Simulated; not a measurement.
## Trial inputs on HgS

The reference input for the program (plane-wave DFT with PAW):

```yaml
crystal:
  lattice:
    - [0.0, 2.790765, 2.790765]
    - [2.790765, 0.0, 2.790765]
    - [2.790765, 2.790765, 0.0]
  atoms:
    - { symbol: Hg, position: [0.0, 0.0, 0.0] }
    - { symbol: S, position: [0.5, 0.5, 0.5] }
basis:
  ecutwfc: 420
kpoints:
  mp_grid: { grid: [8, 8, 8] }
hamiltonian:
  xc: pbe
scf:
  occupations: { method: gaussian, width: 0.1 }
output:
  forces: true
  stress: true
  eigenvalues: true
```

Command:

```bash
dft run input.yaml --threads 1 --pin off --max-ram 1331MiB --backend cpu --events-out ev --progress --plain --runs-dir out
```

The run converges in 6 SCF iterations on 29 irreducible k-points: pressure -0.62 GPa, no gap.

Settings here are deliberately varied, not converged. Each trial's input is given as a difference from the reference's; energies are extrapolated to zero smearing where there is one, and pressure is positive in compression. Charged cells sit in a uniform background, and their pressures hang on that convention.

Question: Trial 1:

```diff
 crystal:
   atoms:
-    - { symbol: Hg, position: [0.0, 0.0, 0.0] }
+    - { symbol: Hg, position: [0.0, 0.0] }
 hamiltonian:
-  xc: pbe
+  xc: optb88
 scf:
+  max_iter: 81
 output:
+  populations: true
```

What does the program give?

Answer: The program refuses the input:

```text
Error: YAML parse error: error: line 7 column 21: invalid length 2, expected an array of length 3
```

Next try, with these keys changed back:

```diff
 crystal:
   atoms:
-    - { symbol: Hg, position: [0.0, 0.0] }
+    - { symbol: Hg, position: [0.0, 0.0, 0.0] }
```

The program refuses the input:

```text
Error: YAML parse error: error: line 14 column 7: hamiltonian.xc: unknown variant `optb88`, expected one of `lda`, `lda-pw`, `pw92`, `pbe`, `pbesol`, `rpbe`, `revpbe`, `blyp`, `pbe0`, `revpbe0`, `b3lyp`, `b3lyp5`, `hse06`, `wpbeh`, `hiss`, `lc_wpbe`, `cam_b3lyp`, `hf`, `r2scan` …
```

Next try, with these keys changed back:

```diff
 hamiltonian:
-  xc: optb88
+  xc: pbe
```

The run converges in 6 SCF iterations on 29 irreducible k-points: the reference's energy to 0.01 meV per atom, pressure -0.62 GPa, no gap.

Question: Trial 2:

```diff
+total_charge: 0.5
 basis:
-  ecutwfc: 420
+  ecutwfc: 160
 kpoints:
-  mp_grid: { grid: [8, 8, 8] }
+  mp_grid: { grid: [4, 4, 4], shift: [0.5, 0.5, 0.5] }
```

How does this run end?

Answer: The run converges in 7 SCF iterations on 10 irreducible k-points: pressure -10.95 GPa (with the neutralising background of the charged cell) (unreliable at so low a cutoff), no gap. It warns that the cutoff lies under the recommended one, 420 eV for these potentials; that the mesh lowers the symmetry.

Question: Trial 3 (volume scaled):

```diff
 crystal:
   lattice:
-    - [0.0, 2.790765, 2.790765]
-    - [2.790765, 0.0, 2.790765]
-    - [2.790765, 2.790765, 0.0]
+    - [0.0, 2.6331950482, 2.6331950482]
+    - [2.6331950482, 0.0, 2.6331950482]
+    - [2.6331950482, 2.6331950482, 0.0]
 kpoints:
-  mp_grid: { grid: [8, 8, 8] }
+  mp_grid: { kspacing: 0.69 }
 scf:
+  max_iter: 80
+  convergence: { dr2_threshold: "1e-10 eV" }
+magnetization:
+  spin_polarized: true
+  initial_magnetization: 5.0
+  spin_locking: { lock_magnetization: hard }
```

What does the program give?

Answer: The run converges in 9 SCF iterations on 4 irreducible k-points: energy 7.63 eV per atom above the reference, pressure 52.66 GPa, no gap, cell moment 5.00 μB.

Question: Trial 4:

```diff
 kpoints:
+  band_path: { path: [VBM, CBM], npoints: 5 }
 hamiltonian:
-  xc: pbe
+  xc: pbesol
 scf:
-  occupations: { method: gaussian, width: 0.1 }
+  occupations: { method: gaussian, width: "0.02 Ry" }
```

What happens?

Answer: The run converges in 6 SCF iterations on 29 irreducible k-points: pressure -4.87 GPa, no gap.

Question: Trial 5:

```diff
 basis:
-  ecutwfc: 420
+  ecutwfc: "35 Ry"
 scf:
+  n_extra_bands: -2
+  max_iter: 93
```

How does this run end?

Answer: The program refuses the input:

```text
Error: YAML parse error: error: line 17 column 18: invalid u64
```

Next try, with these keys changed back:

```diff
 scf:
-  n_extra_bands: -2
```

The run converges in 6 SCF iterations on 29 irreducible k-points: energy 0.84 meV per atom below the reference, pressure -0.62 GPa, no gap.

Question: Trial 6:

```diff
 crystal:
   atoms:
-    - { symbol: S, position: [0.5, 0.5, 0.5] }
+    - { symbol: S, position: [0.5, 0.5, 0.5], spin: 2.0 }
 kpoints:
-  mp_grid: { grid: [8, 8, 8] }
+  mp_grid: { kspacing: 0.34 }
 scf:
+  lower_state_search: "off"
+  max_iter: 30
+  convergence: { dr2_threshold: "1e-7 eV" }
 output:
+  populations: true
+magnetization:
+  spin_polarized: true
+  magnetic_field: 1
```

How does this run end?

Answer: The run converges in 18 SCF iterations on 16 irreducible k-points: pressure -0.25 GPa, no gap, cell moment 0.00 μB (in the typed magnetic field). It warns that the starting moments were lost; that the SCF threshold is loose for the stress.